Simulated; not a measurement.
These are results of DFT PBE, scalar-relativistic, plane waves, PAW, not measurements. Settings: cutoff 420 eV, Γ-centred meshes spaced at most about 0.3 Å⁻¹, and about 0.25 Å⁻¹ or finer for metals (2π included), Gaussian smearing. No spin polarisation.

Each guess is relaxed in cell and atoms at zero pressure, on a coarse mesh first where it starts far from rest and then on a converged one. The steps can't lower the symmetry of the start, but it can rise. Energies are static (0 K, no zero-point motion).

Two unrelaxed guesses for LuSb:

A.

```
CELL_PARAMETERS angstrom
3.90697 0.00000 0.00000
0.00000 3.90697 0.00000
0.00000 0.00000 3.68452
ATOMIC_POSITIONS crystal
Lu 0.00000 0.00000 0.00000
Sb 0.50000 0.50000 0.50000
```

B.

```
CELL_PARAMETERS angstrom
0.00000 3.14664 3.14664
3.14664 0.00000 3.14664
3.14664 3.14664 0.00000
ATOMIC_POSITIONS crystal
Lu 0.00000 0.00000 0.00000
Sb 0.75000 0.75000 0.75000
```

Problem. Do they relax into the same structure? If not, which is lower?

Solution. No. A ends lower, by 167 meV/atom. A: P4/mmm at 28.1 Å³/atom → P4/mmm (tetragonally distorted caesium chloride type) at 25.7 Å³/atom; B: F-43m at 31.2 Å³/atom → F-43m (zinc blende type) at 40.0 Å³/atom. Counting Sb atoms around Lu (those within 1.25 times the shortest such distance or 1.15 times the sum of covalent radii), the end of A has Lu 8 and the end of B has Lu 4. End of A. Conventional cell: a = 3.929 Å, c = 3.331 Å. Around Lu lie 8 Sb at 3.24 Å, 2 Lu at 3.33 Å and 4 Lu at 3.93 Å; Sb has 8 Lu at 3.24 Å, 2 Sb at 3.33 Å and 4 Sb at 3.93 Å. End of B. Conventional cell: a = 6.841 Å. Lu has 4 Sb at 2.96 Å; around Sb lie 4 Lu at 2.96 Å.

Ends held by symmetry can be saddle points. Neither end is the lowest form computed: that has the rock salt type, space group Fm-3m (No. 225), is reached from a Materials Project cell and lies 0.32 eV/atom below the better end. Spin–orbit coupling, which can matter for Sb, is left out. Some candidate types were left out of the draw beforehand, so a known form may be missing.
